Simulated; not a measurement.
# CuPt: the effect of functional

CuPt:

```
Pt Cu
1.0
     1.38902    0.80195    4.32770
    -1.38902    0.80195    4.32770
     0.00000   -1.60390    4.32770
Pt Cu
1 1
Direct
  0.50000 0.50000 0.50000
  0.00000 0.00000 0.00000
```

The cell comes from a database or a generator and needn't be the stable form of this composition.

The cell isn't the ideal one: volume scaled by 1.06.

Alike in all runs:

| Item | Value |
| --- | --- |
| Program | unnamed code |
| Task | single point |
| Potentials or basis | all-electron LAPW, scalar-relativistic |
| Cutoff | 275 eV (chosen from the basis error) |
| Basis error allowed | 0.001 eV/atom |
| k mesh | 11 × 11 × 11 |
| Occupations | fermi-dirac, width 0.05 eV |
| Spin | no spin polarisation |

```csv
functional,pressure (GPa)
LDA,?
PBEsol,-14.3
r2SCAN,-11.2
```

Task: What does the run with functional LDA give?

Result: Pressure -19.4 GPa.

Timing: 3 timed runs behind this (inputs of 2 atoms) needed 61 s to 1.8 min of wall time each, on one thread of Arm Neoverse N1 or Arm Neoverse V1. The hosts were shared, and the program was a development build.
